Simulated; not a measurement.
## Which way does CdCl2 + CaF2 ⇌ CdF2 + CaCl2 run?

Plane-wave DFT with scalar-relativistic PAW potentials, cutoff 500 eV, Γ-centred meshes chosen by cell and gap, Gaussian smearing with energies taken to zero width. Every cell was relaxed (cell and atoms) in a run of its own, within the symmetry of its start. Functional: r2SCAN.

Total energies hold large constants for each element; a whole number of eV per atom of each element is taken off below, which cancels in a balanced reaction.

```csv
compound,lowest structure computed,structures tried,V (Å³/atom),gap on mesh (eV),"E (eV per formula unit, common shift removed)"
CdCl2,R-3m,2,26.10,4.22,-3.3495
CaF2,Fm-3m,6,13.41,8.03,-12.1197
CdF2,Fm-3m,1,13.04,3.79,-7.3781
CaCl2,Pnnm,4,28.08,6.02,-6.9276
```

Task: Work out the reaction energy at 0 K.

Result: ΔE = E(CdF2) + E(CaCl2) − E(CdCl2) − E(CaF2) = 1.164 eV, or 112 kJ per mole of reaction (194 meV/atom). The left side is lower: Cd takes Cl and Ca takes F. Pauling's electronegativities (Ca 1.0, Cd 1.69; Cl 3.16, F 3.98) would pair Ca with F, the most ionic bond; the result follows that. All four are computed as solids; where they are solids at ordinary conditions entropy changes little. A lower structure that wasn't tried would shift the value, and mixed crystals may lie lower than either side.

The gap is read on a mesh, which can miss the band edges, so it can be too wide. Each cell of CdCl2 holds layers, and r2SCAN describes their binding at middle range but leaves out its long-range dispersion part.

Cost: 4 timed runs behind this (r2SCAN cell relaxation; inputs of 3 to 6 atoms) needed 4 s to 2.6 min of wall time each, on 1 to 8 threads of various Arm Neoverse and Intel Xeon processors. Launch command of the longest: `dft run input.yaml --threads 1 --pin off --max-ram 2560MiB --backend cpu --events-out ev --progress --plain --runs-dir out`. The hosts were shared, and the program was a development build.
